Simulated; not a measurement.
# InGaAs2: convergence and cost

One table from this session's results is given with a row withheld; the runs are named, their logs left out.

Program: an electronic-structure code. Level of theory: DFT PBEsol, scalar-relativistic, plane waves, PAW for the base; runs at other levels say so in their headings and inputs. These are calculated values, not measurements.

## The system as given

The structure is trigonal, space group R3m (No. 160). The conventional cell has a = 4.229 Å, b = 4.229 Å, c = 20.702 Å, α = 90.00°, β = 90.00°, γ = 120.00°. In (site symmetry 3m) has 4 As at 2.62 to 2.68 Å as nearest neighbours. Ga (site symmetry 3m) is surrounded by 4 As at 2.48 to 2.56 Å. As (site symmetry 3m) is surrounded by 1 Ga at 2.48 Å and 3 In at 2.62 Å. Around As (site symmetry 3m) lie 3 Ga at 2.56 Å and 1 In at 2.68 Å.

Coordinates:

```
In Ga As
1.0
     2.11442    1.22076    6.90051
    -2.11442    1.22076    6.90051
     0.00000   -2.44152    6.90051
In Ga As
1 1 2
Direct
  0.62486 0.62486 0.62486
  0.12479 0.12479 0.12479
  0.00475 0.00475 0.00475
  0.49560 0.49560 0.49560
```

Source of the structure: the Materials Project (structure only). It is taken as it stands there.

Set-up of the first run:

The input, input.yaml:

```yaml
crystal:
  lattice:
    - [2.1144150349, 1.2207580896, 6.9005105933]
    - [-2.1144150349, 1.2207580896, 6.9005105933]
    - [0.0, -2.4415161791, 6.9005105933]
  atoms:
    - { symbol: In, position: [0.624858, 0.624858, 0.624858] }
    - { symbol: Ga, position: [0.124789, 0.124789, 0.124789] }
    - { symbol: As, position: [0.00475, 0.00475, 0.00475] }
    - { symbol: As, position: [0.495604, 0.495604, 0.495604] }
basis:
  ecutwfc: 420
kpoints:
  mp_grid: { grid: [6, 6, 6] }
hamiltonian:
  xc: pbesol
scf:
  occupations: { method: gaussian, width: 0.1 }
output:
  forces: true
  stress: true
  eigenvalues: true
```

Command:

```
$ dft run input.yaml --threads 1 --pin off --max-ram 2560MiB --backend cpu --events-out ev --progress --plain --runs-dir out
```

Steps of the session up to this table: Probe: one point at the start; The base run; Relaxation, functional: LDA; Relaxing with functional PBEsol; Relaxation, functional: PBE; Relaxation, functional: r2SCAN.

One of the session's tables, all rows but one given; the rest of the session is left out.

```
functional  a (Å)   c (Å)  volume (Å³/atom)
       LDA  4.111  20.220             24.66
    PBEsol  4.153  20.424             25.42
       PBE      ?       ?                 ?
    r2SCAN  4.164  20.483             25.63
```

Q: Estimate the row for PBE from the others.

The run gave: a (Å): 4.221; c (Å): 20.741; volume (Å³/atom): 26.66. In the column «a (Å)» it is the highest.

Wall time of the runs with 4 atoms in the input, where recorded: PBEsol single point (2 runs), 9.1 to 66 s each; PBE cell relaxation, 4.2 min; PBEsol cell relaxation, 4.8 min; LDA cell relaxation, 5.9 min; r2SCAN cell relaxation, 12 min. They ran on one thread of Arm Neoverse V2. Each time covers all that its run computed. The hosts were shared, and the program was a development build.
